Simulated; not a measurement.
BaZn2As2:

```
Ba As Zn
1.0
    -2.05379    2.05379    6.81097
     2.05379   -2.05379    6.81097
     2.05379    2.05379   -6.81097
Ba As Zn
1 2 2
Direct
  0.00000 0.00000 0.00000
  0.36139 0.36139 0.00000
  0.63861 0.63861 0.00000
  0.25000 0.75000 0.50000
  0.75000 0.25000 0.50000
```

The cell is a database's computed one.

| Property | Result |
| --- | --- |
| Program | unnamed code |
| Task | relaxation of cell and atoms |
| Functional | PBE |
| Potentials or basis | built-in PAW |
| Cutoff | 420 eV (not typed: the program's choice for these potentials) |
| k mesh | 9 × 9 × 9 |
| Occupations | fermi-dirac, width 0.05 eV |
| Spin | no spin polarisation |

At the start: volume 22.98 Å³/atom.

How do energy, volume and symmetry change on relaxing?

It ends after 5 steps and the volume is 23.46 Å³/atom (+2.1 %); space group I4/mmm (No. 139, to 0.05 Å).

The path:
```
step  energy change (eV)  largest force (eV/Å)  volume (Å³)
   1              0.0000                0.3880       114.92
   2             -0.0256                0.0320       116.60
   3             -0.0261                0.0125       117.38
   4             -0.0261                0.0010       117.29
   5             -0.0268                0.0012       117.29
```

Final structure:
```cif
data_structure
_symmetry_space_group_name_H-M 'P 1'
_symmetry_Int_Tables_number 1
_cell_length_a 7.4111
_cell_length_b 7.4111
_cell_length_c 7.4111
_cell_angle_alpha 147.468
_cell_angle_beta 147.468
_cell_angle_gamma 46.671
_cell_volume 117.29
loop_
_atom_site_label
_atom_site_type_symbol
_atom_site_fract_x
_atom_site_fract_y
_atom_site_fract_z
_atom_site_occupancy
Ba1 Ba 0.00000 0.00000 0.00000 1
As1 As 0.36400 0.36400 0.00000 1
As2 As 0.63600 0.63600 0.00000 1
Zn1 Zn 0.25000 0.75000 0.50000 1
Zn2 Zn 0.75000 0.25000 0.50000 1
```

Caveat: the plane-wave basis is chosen anew once the cell has moved, so the energies of steps on either side of that aren't comparable.

Cost: the PBE cell relaxation behind this (5 atoms in its input) took 67 s of wall time on 2 threads of Arm Neoverse V1, with a peak memory of 0.59 GiB. Command: `dft run input.yaml --threads 2 --pin off --max-ram 5632MiB --backend cpu --events-out ev --progress --plain --runs-dir out`. The host was shared, so the time is rough. The program was a development build.
